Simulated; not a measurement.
# Li2HfN2: short molecular dynamics of a 20-atom cell

Aim: follow the atoms of Li2HfN2 (database structure) in time, from their lattice sites. Runs: PBEsol, 30 steps of 1 fs at constant energy, with velocities drawn for 1000 K; r2SCAN, 30 steps of 1 fs under a Langevin thermostat at 300 K. The cell is a 2×2×1 supercell of the structure relaxed with r2SCAN.

Program: an electronic-structure code. Level of theory: DFT, plane waves, PAW, no spin polarisation. These are calculated values, not measurements.

## 1. Starting point

The cell holds 20 atoms (Hf4Li8N8): a = 6.488 Å, b = 6.488 Å, c = 5.422 Å, α = 90.00°, β = 90.00°, γ = 120.00°.

Structure file:

```xyz
20
Lattice="6.4877 0.0000 0.0000 -3.2438 5.6185 0.0000 0.0000 0.0000 5.4216" Properties=species:S:1:pos:R:3 pbc="T T T"
Li    1.6219    0.9364    2.0793
Li    0.0000    1.8728    3.3422
Hf    0.0000    0.0000    0.0000
N     1.6219    0.9364    4.2197
N     0.0000    1.8728    1.2019
Li    0.0000    3.7457    2.0793
Li   -1.6219    4.6821    3.3422
Hf   -1.6219    2.8092    0.0000
N     0.0000    3.7457    4.2197
N    -1.6219    4.6821    1.2019
Li    4.8657    0.9364    2.0793
Li    3.2438    1.8728    3.3422
Hf    3.2438    0.0000    0.0000
N     4.8657    0.9364    4.2197
N     3.2438    1.8728    1.2019
Li    3.2438    3.7457    2.0793
Li    1.6219    4.6821    3.3422
Hf    1.6219    2.8092    0.0000
N     3.2438    3.7457    4.2197
N     1.6219    4.6821    1.2019
```

## 2. Run 1: PBEsol

The input, input.yaml:

```yaml
crystal:
  lattice:
    - [6.4876598173, 1.0e-10, 0.0]
    - [-3.2438299087, 5.6184782129, 0.0]
    - [0.0, 0.0, 5.4215634876]
  atoms:
    - { symbol: Li, position: [0.3333333333, 0.1666666667, 0.3835266387] }
    - { symbol: Li, position: [0.1666666667, 0.3333333333, 0.6164733613] }
    - { symbol: Hf, position: [0.0, 0.0, 0.0] }
    - { symbol: "N", position: [0.3333333333, 0.1666666667, 0.7783130465] }
    - { symbol: "N", position: [0.1666666667, 0.3333333333, 0.2216869535] }
    - { symbol: Li, position: [0.3333333333, 0.6666666667, 0.3835266387] }
    - { symbol: Li, position: [0.1666666667, 0.8333333333, 0.6164733613] }
    - { symbol: Hf, position: [0.0, 0.5, 0.0] }
    - { symbol: "N", position: [0.3333333333, 0.6666666667, 0.7783130465] }
    - { symbol: "N", position: [0.1666666667, 0.8333333333, 0.2216869535] }
    - { symbol: Li, position: [0.8333333333, 0.1666666667, 0.3835266387] }
    - { symbol: Li, position: [0.6666666667, 0.3333333333, 0.6164733613] }
    - { symbol: Hf, position: [0.5, 0.0, 0.0] }
    - { symbol: "N", position: [0.8333333333, 0.1666666667, 0.7783130465] }
    - { symbol: "N", position: [0.6666666667, 0.3333333333, 0.2216869535] }
    - { symbol: Li, position: [0.8333333333, 0.6666666667, 0.3835266387] }
    - { symbol: Li, position: [0.6666666667, 0.8333333333, 0.6164733613] }
    - { symbol: Hf, position: [0.5, 0.5, 0.0] }
    - { symbol: "N", position: [0.8333333333, 0.6666666667, 0.7783130465] }
    - { symbol: "N", position: [0.6666666667, 0.8333333333, 0.2216869535] }
kpoints:
  mp_grid: { grid: [3, 3, 3] }
hamiltonian:
  xc: pbesol
  pseudopotentials: { paw: { folder: soft_1 } }
scf:
  occupations: { method: fermi_dirac, width: 0.086 }
md:
  ensemble: nve
  temperature: 1000
  timestep: 1.0
  n_steps: 30
  initial_velocities: maxwell_boltzmann
  seed: 8882
```

Launch:

```console
> dft run input.yaml --threads 4 --pin off --max-ram 4608MiB --backend cpu --events-out ev --progress --plain --runs-dir out
```

Log (excerpt; [...] marks lines left out):

```text
Warning: md: disabling space-group detection — thermal motion breaks the input geometry's symmetry, so no spatial operation reduces the k-mesh or symmetrises the density; time reversal is kept, so that k and −k are solved as one point where they differ and the mesh holds both, and exact [...]
Warning: <dir> the record states the generating functional pbe (its physics header spells it `PBE`), which answers neither for hamiltonian.xc's functional nor for the pbesol family's — results may be inconsistent (PPs are generated against a specific XC)
[...]
Warning: RAYON_NUM_THREADS=4 ignored (pool sized by the plan → 4); use --threads N
[...]
Pseudopotentials: kind: paw
Pseudopotential: Li, paw, valence charge 3, recommended cutoff 420 eV (normal), <dir>
Pseudopotential: Hf, paw, valence charge 26, recommended cutoff 420 eV (normal), <dir>
Pseudopotential: N, paw, valence charge 5, recommended cutoff 420 eV (normal), <dir>
Functional definition: PBEsol
[...]
Crystal: 20 atoms, lattice volume = 197.620 Å³
Basis set: ecut = 420 eV, 3835 PW (Γ), exchange–correlation on 90×90×80 points (8 copies of the dense FFT grid, shifted against one another)
Bands: 104, of which v1, the nominal top of the filled ones, is band 84 counted from 1 (83 counted from 0)
Symmetry: 1 space group operations
k-points: 14 of 27 (time reversal used)
[...]
SCF iter   1: F=—  HF=-67074.853783 eV  |F-HF|=—  |Δ(HF+E_count)|=         —  Δρ=7.07e-2  dr2=7.40e0  ethr=3.10e-3  ⟨swp⟩=5.9  Hψ=4759  notcnv=0  defer=11
[...]
md step     0: t =     0.00 fs  T =  1000.0 K  F+E_penalty+E_count = -67072.25791193 eV  E_kin = 2.455940 eV  conserved = -67069.80197195 eV  (11 SCF iters)
[...]
SCF iter   4: F=—  HF=-67072.242542 eV  |F-HF|=—  |Δ(HF+E_count)|=   1.42e-4  Δρ=1.27e-4  dr2=3.96e-5  ethr=3.37e-7  ⟨swp⟩=2.0  Hψ=2055  notcnv=0
```

## 3. The log goes on: nve at 1000 K

Output, continued (excerpt; [...] marks lines left out):

```text
SCF iter   5: F=—  HF=-67072.242567 eV  |F-HF|=—  |Δ(HF+E_count)|=   2.52e-5  Δρ=4.57e-5  dr2=3.98e-6  ethr=2.35e-8  ⟨swp⟩=2.0  Hψ=2186  notcnv=0
[...]
md step     1: t =     1.00 fs  T =   993.7 K  F+E_penalty+E_count = -67072.24242631 eV  E_kin = 2.440498 eV  conserved = -67069.80192849 eV  (8 SCF iters)
[...]
md step     8: t =     8.00 fs  T =   605.0 K  F+E_penalty+E_count = -67071.28549583 eV  E_kin = 1.485788 eV  conserved = -67069.79970763 eV  (3 SCF iters)
[...]
md step    15: t =    15.00 fs  T =   188.5 K  F+E_penalty+E_count = -67070.26042258 eV  E_kin = 0.462869 eV  conserved = -67069.79755379 eV  (3 SCF iters)
[...]
md step    22: t =    22.00 fs  T =   318.5 K  F+E_penalty+E_count = -67070.58133121 eV  E_kin = 0.782225 eV  conserved = -67069.79910658 eV  (3 SCF iters)
[...]
md step    30: t =    30.00 fs  T =   637.4 K  F+E_penalty+E_count = -67071.36614318 eV  E_kin = 1.565425 eV  conserved = -67069.80071774 eV  (8 SCF iters)
SCF converged after 8 iterations
Free energy (F): -67071.366143 eV
[...]
E sigma→0 (E₀):  -67071.366141 eV
Entropy (-TS):   -0.000004 eV (-0.000 meV/atom)
Fermi energy:    12.296375 eV
[...]
--- Forces (eV/Å), atoms counted from 1 ---
  atom   1  Li    -0.15271347     0.25469263     0.49084574
  atom   2  Li     0.38308039     0.30520789    -0.09223169
  atom   3  Hf     1.07109276     0.39809834    -0.07151311
  atom   4  N      0.06163409    -0.70890974    -1.26296669
  atom   5  N     -0.56463805    -0.81497290     0.05469279
  atom   6  Li    -0.24950601    -0.37288854     0.00609763
  atom   7  Li     0.12368645    -0.03105368    -0.41629152
  atom   8  Hf     0.54326704    -0.25534994     0.86122802
[...]
--- MD trajectory: 30 steps, t = 0.0 → 30.0 fs ---
  final state: T = 637.4 K   F+E_penalty+E_count = -67071.36614318 eV   E_kin = 1.565425 eV
  conserved energy: peak-to-peak 4.418e-3 eV (2.209e-4 eV/atom) over 30.0 fs
```

Wall time 5.7 min (4 threads of Arm Neoverse N1, shared host); peak memory 0.97 GiB.

## 4. What the atoms did

The trajectory, every 2 steps (energies from step 0); msd is the mean square displacement from the start, the centre of mass held:

```csv
time (fs),T (K),potential energy change (meV/atom),total energy change (meV/atom),msd N (Å²),msd Li (Å²),msd Hf (Å²)
0.0,1000,0.0,0.00,0.000,0.000,0.000
2.0,972,3.4,0.01,0.001,0.001,0.000
4.0,888,13.8,0.03,0.004,0.004,0.000
6.0,759,29.7,0.07,0.009,0.009,0.000
8.0,605,48.6,0.11,0.014,0.014,0.000
10.0,449,67.9,0.16,0.020,0.020,0.000
12.0,313,84.5,0.20,0.026,0.025,0.001
14.0,217,96.3,0.22,0.031,0.029,0.001
16.0,173,101.8,0.22,0.034,0.032,0.001
18.0,181,100.8,0.20,0.036,0.032,0.001
20.0,234,94.2,0.18,0.036,0.032,0.002
22.0,319,83.8,0.14,0.035,0.030,0.002
24.0,416,71.8,0.11,0.032,0.028,0.002
26.0,510,60.2,0.08,0.029,0.026,0.003
28.0,587,50.8,0.07,0.026,0.025,0.003
30.0,637,44.6,0.06,0.022,0.025,0.004
```

time (fs), T (K) and a bar:
```
      0.0       1000 ##############################
      1.0        994 ##############################
      3.0        937 ############################
      4.0        888 ##########################
      5.0        828 ########################
      7.0        684 ###################
      8.0        605 ################
      9.0        526 #############
     10.0        449 ##########
     12.0        313 #####
     13.0        259 ###
     14.0        217 ##
     16.0        173 
     17.0        171 
     18.0        181 
     20.0        234 ##
     21.0        274 ####
     22.0        319 #####
     23.0        367 #######
     25.0        465 ###########
     26.0        510 ############
     27.0        551 ##############
     29.0        616 ################
     30.0        637 #################
```

Pair distribution over the second half of the run:

```csv
r (Å),g Li–Li,g Li–N
0.68,0.00,0.00
0.84,0.00,0.00
1.00,0.00,0.00
1.16,0.00,0.00
1.32,0.00,0.00
1.48,0.00,0.00
1.64,0.00,0.00
1.80,0.00,0.67
1.96,0.00,3.87
2.12,1.00,4.84
2.28,4.69,1.00
2.44,1.95,0.79
2.60,0.34,0.08
```

First peaks of g(r) (not always the tallest), and, where a minimum follows, the mean number of second-named atoms round a first-named one up to the next minimum:

```csv
pair,peak (Å),height,minimum (Å),neighbours
Li–Li,2.28,4.7,-,-
Li–N,2.04,5.7,-,-
```

## 5. Snapshots as a file

Extended XYZ, with forces in eV/Å:

```xyz
20
Lattice="6.488 0.000 0.000 -3.244 5.618 0.000 0.000 0.000 5.422" Properties=species:S:1:pos:R:3:forces:R:3 pbc="T T T" time_fs=6.0 T=759 dE=0.5931
Li    1.628    0.926    2.059    0.154   -0.066   -0.112
Li   -0.009    1.841    3.306    0.066    0.043    0.380
Hf   -0.005   -0.005    0.001    0.027   -0.092    0.047
N     1.640    0.924    4.355   -0.028    0.445   -1.493
N     0.016    1.873    1.227    0.259    0.231   -0.362
Li   -0.018    3.773    2.111    0.317   -0.123   -0.266
Li   -1.600    4.687    3.379   -0.052    0.021   -0.034
Hf   -1.631    2.810   -0.004    0.110    0.012    0.101
N     0.016    3.767    4.226   -0.063   -0.759    0.071
N    -1.535    4.650    1.143   -0.931   -0.052    0.825
Li    4.932    1.003    1.962   -0.297   -0.649    0.765
Li    3.216    1.898    3.308    0.285   -0.103    0.096
Hf    3.252   -0.001    0.000    0.216    0.165    0.698
N     4.914    0.842    4.268   -0.267    1.169   -0.428
N     3.323    1.802    1.223   -0.606    1.067   -0.333
Li    3.246    3.852    2.073    0.019   -0.351    0.140
Li    1.543    4.674    3.485    0.604    0.189   -1.082
Hf    1.606    2.819   -0.010    0.136   -0.164    0.656
N     3.252    3.778    4.153    0.062   -0.588    0.977
N     1.659    4.700    1.260   -0.010   -0.394   -0.647
20
Lattice="6.488 0.000 0.000 -3.244 5.618 0.000 0.000 0.000 5.422" Properties=species:S:1:pos:R:3:forces:R:3 pbc="T T T" time_fs=12.0 T=313 dE=1.6909
Li    1.641    0.912    2.033    0.230   -0.065   -0.160
Li   -0.015    1.812    3.287    0.102    0.100    0.514
Hf   -0.010   -0.011    0.002    0.291   -0.274    0.210
N     1.657    0.922    4.455   -0.104    0.659   -2.574
N     0.038    1.879    1.244    0.459    0.327   -0.540
Li   -0.021    3.795    2.129    0.522   -0.274   -0.332
Li   -1.580    4.692    3.414   -0.076    0.013   -0.117
Hf   -1.641    2.811   -0.009    0.187    0.039    0.216
N     0.030    3.770    4.234   -0.237   -1.142    0.024
N    -1.470    4.617    1.105   -1.589   -0.002    1.456
Li    4.985    1.038    1.881   -0.487   -1.048    1.309
Li    3.202    1.918    3.279    0.403   -0.089    0.098
Hf    3.260   -0.002    0.001    0.463    0.317    1.189
N     4.956    0.776    4.306   -0.637    2.006   -0.859
N     3.388    1.757    1.236   -1.009    1.553   -0.434
Li    3.249    3.942    2.073    0.150   -0.642    0.358
Li    1.494    4.674    3.574    1.166    0.199   -1.910
Hf    1.590    2.828   -0.018    0.213   -0.310    1.115
N     3.261    3.796    4.109    0.131   -0.872    1.497
N     1.695    4.708    1.302   -0.178   -0.495   -1.061
20
Lattice="6.488 0.000 0.000 -3.244 5.618 0.000 0.000 0.000 5.422" Properties=species:S:1:pos:R:3:forces:R:3 pbc="T T T" time_fs=18.0 T=181 dE=2.0153
Li    1.666    0.895    2.000    0.193    0.011   -0.080
Li   -0.016    1.788    3.294    0.184    0.181    0.441
Hf   -0.014   -0.017    0.004    0.707   -0.307    0.305
N     1.671    0.935    4.492   -0.122    0.374   -2.856
N     0.071    1.893    1.248    0.297    0.082   -0.441
Li    0.002    3.802    2.132    0.485   -0.403   -0.283
Li   -1.565    4.698    3.444   -0.050   -0.019   -0.221
Hf   -1.650    2.811   -0.013    0.254   -0.033    0.388
N     0.038    3.746    4.242   -0.166   -0.768   -0.168
N    -1.444    4.584    1.101   -1.637    0.390    1.530
Li    5.014    1.023    1.864   -0.464   -0.909    1.362
Li    3.207    1.934    3.255    0.381   -0.076    0.139
Hf    3.269   -0.002    0.004    0.470    0.399    1.246
N     4.982    0.758    4.322   -0.945    2.122   -1.119
N     3.429    1.749    1.238   -1.148    1.348   -0.412
Li    3.261    3.999    2.090    0.311   -0.852    0.386
Li    1.501    4.684    3.572    1.109    0.054   -1.897
Hf    1.575    2.837   -0.024    0.388   -0.487    1.293
N     3.274    3.794    4.102    0.176   -0.756    1.561
N     1.727    4.705    1.319   -0.424   -0.350   -1.175
20
Lattice="6.488 0.000 0.000 -3.244 5.618 0.000 0.000 0.000 5.422" Properties=species:S:1:pos:R:3:forces:R:3 pbc="T T T" time_fs=24.0 T=416 dE=1.4362
Li    1.700    0.879    1.963    0.053    0.132    0.160
Li   -0.007    1.772    3.322    0.314    0.270    0.214
Hf   -0.017   -0.023    0.006    0.971   -0.040    0.159
N     1.683    0.957    4.461   -0.032   -0.245   -2.347
N     0.111    1.908    1.242   -0.152   -0.414   -0.156
Li    0.047    3.790    2.120    0.185   -0.452   -0.165
Li   -1.551    4.704    3.462    0.029   -0.045   -0.338
Hf   -1.658    2.812   -0.016    0.357   -0.175    0.614
N     0.043    3.704    4.246    0.009    0.122   -0.403
N    -1.457    4.562    1.134   -1.127    0.949    1.074
Li    5.019    0.965    1.914   -0.357   -0.297    0.975
Li    3.231    1.945    3.238    0.258   -0.136    0.238
Hf    3.279   -0.001    0.010    0.188    0.484    0.836
N     4.985    0.791    4.312   -0.893    1.400   -1.036
N     3.441    1.774    1.231   -1.026    0.621   -0.267
Li    3.287    4.015    2.126    0.350   -0.920    0.108
Li    1.562    4.697    3.478    0.561   -0.072   -1.030
Hf    1.560    2.844   -0.028    0.723   -0.773    1.136
N     3.291    3.773    4.133    0.143   -0.284    1.161
N     1.748    4.693    1.307   -0.555   -0.125   -0.932
20
Lattice="6.488 0.000 0.000 -3.244 5.618 0.000 0.000 0.000 5.422" Properties=species:S:1:pos:R:3:forces:R:3 pbc="T T T" time_fs=30.0 T=637 dE=0.8918
Li    1.736    0.870    1.935   -0.153    0.255    0.491
Li    0.017    1.771    3.360    0.383    0.305   -0.092
Hf   -0.018   -0.030    0.008    1.071    0.398   -0.072
N     1.694    0.973    4.372    0.062   -0.709   -1.263
N     0.147    1.912    1.231   -0.565   -0.815    0.055
Li    0.102    3.756    2.101   -0.250   -0.373    0.006
Li   -1.536    4.707    3.463    0.124   -0.031   -0.416
Hf   -1.666    2.812   -0.017    0.543   -0.255    0.861
N     0.047    3.666    4.240    0.010    0.919   -0.455
N    -1.497    4.563    1.193   -0.373    1.212    0.280
Li    5.007    0.892    2.011   -0.254    0.419    0.344
Li    3.268    1.950    3.233    0.080   -0.254    0.356
Hf    3.289    0.000    0.018   -0.208    0.679    0.175
N     4.967    0.857    4.277   -0.526    0.260   -0.636
N     3.428    1.813    1.217   -0.771   -0.210   -0.047
Li    3.330    3.985    2.166    0.255   -0.878   -0.337
Li    1.650    4.706    3.334   -0.009   -0.155    0.212
Hf    1.547    2.850   -0.029    1.174   -1.200    0.685
N     3.311    3.746    4.191   -0.024    0.347    0.347
N     1.756    4.678    1.273   -0.570    0.087   -0.494
```

(Continued in part 2 of 2.)
